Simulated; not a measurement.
# La2Sb

**The experiment.** The Crystallography Open Database holds a cell as deposited of tetragonal La2Sb (space group I4/mmm), temperature not stated (1980): a, c = 4.629, 18.098 Å, 32.32 Å³/atom.

Method: PBE, scalar-relativistic; no spin polarisation; PAW, 420 eV, 8×8×8 k-mesh, Gaussian smearing of 0.05 eV; PAW files: the program's generated set soft_2.

```cif
data_structure
_symmetry_space_group_name_H-M 'I4/mmm'
_symmetry_Int_Tables_number 139
_cell_length_a 4.6606
_cell_length_b 4.6606
_cell_length_c 18.2206
_cell_angle_alpha 90.000
_cell_angle_beta 90.000
_cell_angle_gamma 90.000
_cell_volume 395.78
loop_
_atom_site_label
_atom_site_type_symbol
_atom_site_symmetry_multiplicity
_atom_site_Wyckoff_symbol
_atom_site_fract_x
_atom_site_fract_y
_atom_site_fract_z
_atom_site_occupancy
La1 La 4 c 0.00000 0.50000 0.00000 1
La2 La 4 e 0.00000 0.00000 0.32120 1
Sb1 Sb 4 e 0.00000 0.00000 0.13793 1
```

The chain of runs began from a cell as deposited in COD, expanded in volume.

The cell above was scaled in volume, and shape and atoms were relaxed at each volume within its symmetry. Energies are counted from the cell above.

Cell and atoms are those of this level's equilibrium.

| V (Å³/atom) | ΔE (meV/atom) | P from the stress (GPa) |
| --- | --- | --- |
| 31.168 | 17.55 | 3.25 |
| 31.662 | 9.03 | 2.26 |
| 32.322 | 2.17 | 1.07 |
| 32.982 | 0.00 | -0.01 |
| 33.641 | 2.09 | -0.99 |
| 34.301 | 7.92 | -1.86 |
| 35.290 | 23.03 | -3.01 |
| 36.280 | 44.77 | -4.01 |

Q: Do the energies and the pressures agree? Compare −ΔE/ΔV between neighbouring points (1 meV/Å³ = 0.1602 GPa) with the mean of their pressures.

A: 
```tsv
interval (Å³/atom)	−ΔE/ΔV (GPa)	mean P (GPa)
31.17 to 31.66	2.8	2.8
31.66 to 32.32	1.7	1.7
32.32 to 32.98	0.5	0.5
32.98 to 33.64	-0.5	-0.5
33.64 to 34.30	-1.4	-1.4
34.30 to 35.29	-2.4	-2.4
35.29 to 36.28	-3.5	-3.5
```
They differ by 0.01 GPa at most.

Q: What do the two routes give for V0, B0 and B0′?

A: A third-order Birch–Murnaghan fit of the energies: V0 = 32.98 Å³/atom, B0 = 51 GPa, B0′ = 4.2. A polynomial of P in ln V, with B = −dP/d ln V at P = 0: V0 = 32.98 Å³/atom, B0 = 51 GPa, B0′ = 4.2.

B0·V0 = 51.2 GPa × 32.98 Å³ = 10.55 eV/atom sets the scale: near the minimum ΔE ≈ ½ B0 V0 x², with x = V/V0 − 1, and a pressure of 0.5 GPa squeezes the volume by about 1 %. At the ends of the curve: x = −5.5 % predicts 15.9 meV/atom and the run gives 17.6; x = +10.0 % predicts 52.8 meV/atom and the run gives 44.8. Compression costs more and expansion less than the parabola says, since the crystal stiffens as it shrinks; B0′ measures that.

**Against experiment.** PBE gives 4.661, 18.221 Å and 32.98 Å³/atom, +2.1 % in volume (+0.7 % in length) from the database's cell. PBE usually overestimates volumes by a few per cent.

These numbers lack spin–orbit coupling. The run is a metal.

Wall-clock times with 6 atoms in the input, where recorded: PBE fixed-volume relaxation (7 runs), 57 s to 1.7 min each; PBE single point, 2.2 min. They ran on 4 threads of AMD EPYC (Zen 3). Launch command: `dft run input.yaml --threads 4 --pin off --max-ram 8192MiB --backend cpu --events-out ev --progress --plain --runs-dir out`. This isn't a like-for-like benchmark. The hosts were shared with other jobs. The program was a development build.
